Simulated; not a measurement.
## From a trial cell to the properties of YbNi2 in the MgCu2-type structure

**What was measured.** A cell as deposited of cubic YbNi2 (space group Fd-3m), temperature not stated, from the Crystallography Open Database (1973), has a = 7.099 Å and 14.91 Å³/atom.

Level of theory: DFT, PBE+U (U_eff = 6 eV on Yb 4f), scalar-relativistic, collinear spin; plane waves to 420 eV with PAW datasets, 6×6×6 k-mesh, Gaussian smearing of 0.05 eV. The datasets are the program's generated set soft_2.

The start was a prototype's sites filled with these elements; the Crystallography Open Database holds the compound in this structure.

The first cell, 1 % over the database's volume:

```
Yb Ni
1.0
     0.00000    3.56130    3.56130
     3.56130    0.00000    3.56130
     3.56130    3.56130    0.00000
Yb Ni
2 4
Direct
  0.75000 0.75000 0.75000
  0.50000 0.50000 0.50000
  0.12500 0.12500 0.12500
  0.62500 0.12500 0.12500
  0.12500 0.62500 0.12500
  0.12500 0.12500 0.62500
```

Moments typed, the run going on from the state of an earlier one (μB, in the order of the atoms): 0.0, 0.0, 0.8, 0.8, 0.8, 0.8.

The first steps of the search for zero pressure:

```
run  level  k-mesh        kind  V (Å³/atom)  P (GPa)  gap on the mesh (eV)  largest moment (μB)
  1  PBE+U   6×6×6  fixed cell        15.06      3.1                 metal                 0.00
```

(1) At which volume does PBE+U reach zero pressure?

Answer:

(1) 15.51 Å³/atom, about 3.0 % over the start.

The steps that followed:

```
run  level  k-mesh        kind  V (Å³/atom)  P (GPa)  E − E(final) (meV/atom)  gap on the mesh (eV)  largest moment (μB)
  2  PBE+U   6×6×6  fixed cell        15.37      0.9                        –                 metal                 0.07
  3  PBE+U   6×6×6  fixed cell        15.51      0.0                        –                 metal                 0.08
  4  PBE+U   6×6×6  fixed cell        15.51      0.0                      0.0                 metal                 0.08
```

Cell and atoms are those of this level's equilibrium.

The final structure (symmetry read at 0.01 Å). The structure is cubic, space group Fd-3m (No. 227). The conventional cell has a = 7.193 Å, b = 7.193 Å, c = 7.193 Å, α = 90.00°, β = 90.00°, γ = 90.00°. Around Yb (site symmetry -43m) lie 12 Ni at 2.98 Å and 4 Yb at 3.11 Å. Around Ni (site symmetry -3m) lie 6 Ni at 2.54 Å. (Shells end 15 % past the nearest neighbour.)

Of 4 converged starts of the open shells, 4 reached the lowest state found. None of 4 magnetic starts ended more than 0.5 meV/atom under the solution without spin polarisation. At the final geometry the gap, band path included, is zero (metallic) and the site spin moments are Ni 0.08 μB. The equation of state gives B0 = 98 GPa. The runs in the table took roughly 2.2 core-minutes.

**Comparison.** The computed cell (7.193 Å, 15.51 Å³/atom) differs from the database's by +4.0 % in volume, about +1.3 % in length. PBE tends to overestimate volumes, and a Hubbard U, which takes the open shell out of the bonding, usually adds to that; outside insulating oxides and halides a U this large tends to overlocalise the f shell.

Spin–orbit coupling, which matters for such heavy elements, is left out. The run wasn't fully tested for a lower electronic state. Site moments are of spin, integrated over atomic spheres. A U this large suits oxides and halides; in a less ionic compound it may overlocalise the f shell and swell the cell.
